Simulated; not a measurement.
Wanted: the native input for a run.

| Quantity | Value |
| --- | --- |
| Task | single point |
| Functional | PBE |
| Potentials or basis | built-in PAW |
| Cutoff | 420 eV (not typed: the program's choice for these potentials) |
| k mesh | 9 × 9 × 9 |
| Occupations | fermi-dirac, width 0.05 eV |
| Spin | collinear spin, ferromagnetic start |
| Starting moments | [0.0, 0.0, 0.0, 4.5, 4.5] μB |
| Fixed moment | 9 μB |

Crystal: CsFe2As2.

```
Cs As Fe
1.0
    -1.83584    1.83584    8.00644
     1.83584   -1.83584    8.00644
     1.83584    1.83584   -8.00644
Cs As Fe
1 2 2
Direct
  0.00000 0.00000 0.00000
  0.34437 0.34437 0.00000
  0.65563 0.65563 0.00000
  0.25000 0.75000 0.50000
  0.75000 0.25000 0.50000
```

The cell is a database's computed one.

One way to write it, as run:

input.yaml

```yaml
crystal:
  lattice:
    - [-1.8358357573, 1.8358357573, 8.0064421533]
    - [1.8358357573, -1.8358357573, 8.0064421533]
    - [1.8358357573, 1.8358357573, -8.0064421533]
  atoms:
    - { symbol: Cs, position: [0.0, 0.0, 0.0] }
    - { symbol: As, position: [0.34436788, 0.34436788, 0.0] }
    - { symbol: As, position: [0.65563212, 0.65563212, 0.0] }
    - { symbol: Fe, position: [0.25, 0.75, 0.5], spin: 4.5 }
    - { symbol: Fe, position: [0.75, 0.25, 0.5], spin: 4.5 }
hamiltonian:
  xc: pbe
  pseudopotentials: { kind: paw }
magnetization:
  spin_polarized: true
  initial_magnetization: 9.0
  spin_locking: { lock_magnetization: hard }
kpoints:
  mp_grid: { grid: [9, 9, 9] }
scf:
  occupations: { method: fermi_dirac, width: 0.05 }
  lower_state_search: "off"
output:
  forces: true
  stress: true
  eigenvalues: true
```

Potentials or basis: built-in PAW.

Command:

```console
$ dft run input.yaml --threads 2 --pin off --max-ram 5632MiB --backend cpu --events-out ev --progress --plain --runs-dir out
```

Results of the run:

```
Pressure        : 17.7 GPa
Largest force   : 2.163 eV/Å
Net moment      : 9.00 μB per cell
Absolute moment : 9.01 μB per cell
Site moments    : Cs +0.11; As +0.34; Fe +3.32 μB
```

Caveat: the total moment is fixed, so each spin has its own Fermi level; only a ferromagnetic start was run, and an antiferromagnetic order may lie lower in energy; forces of over 1 eV/Å show positions far from the minimum, so gaps and moduli don't describe the material at rest; the thresholds are loose for stress.

Run time: 31 s on 2 threads of Arm Neoverse V1, on a shared host, peak memory 0.77 GiB.
